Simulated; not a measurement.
# One relaxed cell of GaPO$_{4}$ at several levels

A database entry relaxed whole under r2SCAN at zero pressure (P3_121, No. 152):

```yaml
crystal:
  lattice:
    - [4.90535, 0.00000, 0.00000]
    - [-2.45268, 4.24816, 0.00000]
    - [0.00000, 0.00000, 11.08086]
  atoms:
    - { symbol: Ga, position: [0.45627, 0.00000, 0.33333] }
    - { symbol: Ga, position: [0.00000, 0.45627, 0.66667] }
    - { symbol: Ga, position: [0.54373, 0.54373, 0.00000] }
    - { symbol: P, position: [0.45610, 0.00000, 0.83333] }
    - { symbol: P, position: [0.00000, 0.45610, 0.16667] }
    - { symbol: P, position: [0.54390, 0.54390, 0.50000] }
    - { symbol: O, position: [0.40795, 0.31887, 0.39217] }
    - { symbol: O, position: [0.68113, 0.08908, 0.72550] }
    - { symbol: O, position: [0.91092, 0.59205, 0.05883] }
    - { symbol: O, position: [0.31887, 0.40795, 0.60783] }
    - { symbol: O, position: [0.08908, 0.68113, 0.27450] }
    - { symbol: O, position: [0.59205, 0.91092, 0.94117] }
    - { symbol: O, position: [0.40838, 0.27373, 0.87171] }
    - { symbol: O, position: [0.72627, 0.13465, 0.20505] }
    - { symbol: O, position: [0.86535, 0.59162, 0.53838] }
    - { symbol: O, position: [0.27373, 0.40838, 0.12829] }
    - { symbol: O, position: [0.13465, 0.72627, 0.79495] }
    - { symbol: O, position: [0.59162, 0.86535, 0.46162] }
```

Its volume is 12.83 Å³ an atom, +0.7 % against the entry's 12.74, a measured cell (1983, 293 K).

Single points on this cell with plane-wave PAW DFT (r2SCAN 500 eV, hybrids 420 eV; fermi-dirac occupations of width 0.020 eV; no moments): r2SCAN on a 6×6×4 Γ-centred mesh; HSE06 on a 6×6×2 Γ-centred mesh; PBE0 on a 6×6×2 Γ-centred mesh.

Question: How do gap, pressure and charges move from level to level?

Answer: The runs give:

| level | gap (eV), or kind | pressure (GPa) | Bader charge of Ga (e) | Bader charge of P (e) | Bader charge of O (e) |
| --- | --- | --- | --- | --- | --- |
| r2SCAN | 5.42 | 0.0 | +2.08 | +3.92 | -1.50 |
| HSE06 | 6.69 | 0.1 | +2.09 | +3.91 | -1.50 |
| PBE0 | 7.45 | 0.0 | +2.09 | +3.91 | -1.50 |

Under r2SCAN the gap is 5.42 eV, over mesh and band path. HSE06 moves it by +1.27 eV and PBE0 by +2.03 eV; PBE0 keeps its exact exchange at long range, which widens the gap over HSE06's by 0.76 eV on their common mesh.

Caveats: the relaxation kept the start's symmetry; HSE06 is read on its mesh and at the zone's corners, PBE0 on its mesh alone; hybrid pressures are good to a few tenths of a GPa; pressure is positive in compression.

Cost: 4 timed runs behind this (inputs of 18 atoms) took 34 s to 3.8 min of wall time each, on 6 threads of Intel Xeon 6975P-C (Granite Rapids). Launch command: `dft run input.yaml --threads 6 --pin off --max-ram 14336MiB --backend cpu --events-out ev --progress --plain --runs-dir out`. The hosts were shared, so the times are rough. The program was a development build.
